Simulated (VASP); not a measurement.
## YTe: electric field gradients with r2SCAN

YTe:

```
Y Te
1.0
     0.00000    3.03871    3.03871
     3.03871    0.00000    3.03871
     3.03871    3.03871    0.00000
Y Te
1 1
Direct
  0.00000 0.00000 0.00000
  0.50000 0.50000 0.50000
```

The cell comes from a database or a generator and needn't be the stable form of this composition.

The cell isn't the ideal one: functional r2scan, volume scaled by 0.96, PAW files.

| Item | Value |
| --- | --- |
| Program | VASP 6.6.1 |
| Task | electric field gradients |
| Functional | r2SCAN |
| Potentials or basis | VASP PAW PBE potentials, release 64 (Y_sv, Te) |
| Cutoff | 520 eV |
| k mesh | 9 × 9 × 9 |
| Occupations | fermi-dirac, width 0.08 eV |
| Spin | no spin polarisation |
| Dipole correction | no |
| Further INCAR settings | ALGO = Normal; EDIFF = 1e-08; NBANDS = 16 |

- Pressure: 3.1 GPa
- Band gap on the k mesh: none (metal or under the smearing width)

Levels at points of the mesh, in eV from the Fermi level:
| k point | band 7 | band 8 | band 9 | band 10 | band 11 | band 12 |
| --- | --- | --- | --- | --- | --- | --- |
| (0.00, 0.00, 0.00) | -2.62 | -2.62 | -0.29 | -0.29 | -0.29 | 0.33 |

Electric field gradients, principal values (V/Å²):
| atom | Vxx | Vyy | Vzz |
| --- | --- | --- | --- |
| 1 Y | 0.000 | 0.000 | 0.000 |
| 2 Te | 0.000 | 0.000 | 0.000 |

It took 100 s on 1 thread of AMD EPYC 9R45 96-Core Processor (Zen 5) (shared host), peak memory 0.19 GiB.

Caveat: the PAW data sets were made with another functional, which shifts forces and pressure a little. The run has no spin-orbit coupling, so splittings on Te are missing.
